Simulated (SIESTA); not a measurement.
Runs of SIESTA 5.4.2 on Li2O. The structure is cubic, space group Fm-3m (No. 225). Conventional cell: a = 4.654 Å, b = 4.654 Å, c = 4.654 Å, α = 90.00°, β = 90.00°, γ = 90.00°. O (site symmetry m-3m) is surrounded by 8 Li at 2.02 Å. Around Li (site symmetry -43m) lie 4 O at 2.02 Å. The cell comes from a database or a generator and needn't be the stable form of this composition.

| level | gap on the mesh (eV) | pressure (GPa) | relaxed volume (Å³/atom) |
| --- | --- | --- | --- |
| vdW-DF-C09 | (c) | 0.0 | 8.28 |
| vdW-DF | 5.14 | 0.0 | (d) |
| vdW-DF2 | 5.24 | 0.0 | (b) |
| VV10 | 5.11 | 0.0 | 8.38 |
| vdW-DF-cx | 5.01 | -0.1 | 8.51 |
| optB88-vdW | 5.29 | 0.0 | (a) |
| PBE | 5.05 | -0.1 | 8.43 |

Alike in all rows: task relaxation of cell and atoms; potentials or basis PseudoDojo 0.4 standard (PBE files), DZP (energy shift 0.003 Ry; two zetas on semicore shells); no spin polarisation; cell relaxed; k mesh 7 × 7 × 7; smearing fermi-dirac 0.05 eV; grid cutoff 800 Ry; energy shift 0.003 Ry.

Question: Estimate the missing entries.

Answer: (a) 8.37; (b) 8.69; (c) 5.17; (d) 8.74.

Caveats: an odd mesh through Γ misses points on the zone boundary, where band edges often lie; the basis of atomic orbitals isn't converged, which shifts pressures, moduli and gaps; the potentials were made for another functional, which shifts forces and pressure (some runs); the non-local part is tabulated coarsely and may be off by about a percent (some runs).

Wall times with 3 atoms in the input: PBE cell relaxation, 1.7 min; VV10 cell relaxation, 1.8 min; optB88-vdW cell relaxation, 1.9 min; vdW-DF-cx cell relaxation, 2 min; vdW-DF2 cell relaxation, 3.3 min; vdW-DF-C09 cell relaxation, 3.3 min; vdW-DF cell relaxation, 3.3 min. They ran on one thread of Intel Xeon 6975P-C (Granite Rapids). The times give a sense of scale, and aren't a controlled comparison. The hosts were shared, so the times are rough.
